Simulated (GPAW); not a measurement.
Wanted: an ASE script for a GPAW 26.7.0 run.

```yaml
Task: single point
Functional: PBE
Potentials_or_basis: GPAW PAW data sets (gpaw-data 1.2.1)
Cutoff: 600 eV
Basis: pw
k_mesh: 5 × 5 × 5
Occupations: fermi-dirac, width 0.05 eV
Spin: no spin polarisation
Maxiter: 120
Convergence: default
```

HfPbO3:

```
CELL_PARAMETERS angstrom
4.15548 0.00000 0.00000
0.00000 4.15548 0.00000
0.00000 0.00000 4.15548
ATOMIC_POSITIONS crystal
Pb 0.00000 0.00000 0.00000
Hf 0.50000 0.50000 0.50000
O 0.50000 0.50000 0.00000
O 0.50000 0.00000 0.50000
O 0.00000 0.50000 0.50000
```

The cell comes from a database or a generator and needn't be the stable form of this composition.

These files were run (other wordings do the same):

run.py

```python
from ase import Atoms
from ase.dft.bandgap import bandgap
from ase.io import write
from ase.units import GPa
from gpaw import GPAW, PW

atoms = Atoms(['Pb', 'Hf', 'O', 'O', 'O'],
              cell=[[4.155481, 0.0, 0.0],
                    [0.0, 4.155481, 0.0],
                    [0.0, 0.0, 4.155481]],
              scaled_positions=[[0.0, 0.0, 0.0],
                                [0.5, 0.5, 0.5],
                                [0.5, 0.5, 0.0],
                                [0.5, 0.0, 0.5],
                                [0.0, 0.5, 0.5]],
              pbc=True)

calc = GPAW(mode=PW(600),
            xc='PBE',
            kpts={'size': (5, 5, 5), 'gamma': True},
            occupations={'name': 'fermi-dirac', 'width': 0.05},
            nbands=38,
            maxiter=120,
            txt='gpaw.txt')
atoms.calc = calc
energy = atoms.get_potential_energy()
forces = atoms.get_forces()
stress = atoms.get_stress()
calc.write('gs.gpw')
write('result.traj', atoms)
print(f'Energy: {energy:.6f} eV')
print('Forces (eV/A):')
print(forces.round(4))
print('Stress (GPa):', (stress / GPa).round(3))
print('Fermi level:', round(calc.get_fermi_level(), 4), 'eV')
print(f'Gap: {bandgap(calc)[0]:.4f} eV, direct: {bandgap(calc, direct=True)[0]:.4f} eV')
```

Potentials or basis: GPAW PAW data sets (gpaw-data 1.2.1), pw.

Command:

```console
$ OMP_NUM_THREADS=1 python run.py
```

Results of the run:

| Quantity | Value |
| --- | --- |
| Pressure | -2.1 GPa |
| Band gap on the k mesh | 2.92 eV, indirect (least direct gap 3.11 eV) |

Caveat: the cutoff is short for stress and forces, so pressures can be off by a GPa or more; spin-orbit coupling is left out, which as a rule narrows the gap of such compounds by several tenths of an eV; an odd mesh through Γ misses points on the zone boundary, where band edges often lie.

It took 27 s on 1 thread of Intel(R) Xeon(R) Processor @ 2.70GHz, with other jobs on the host, peak memory 0.18 GiB.
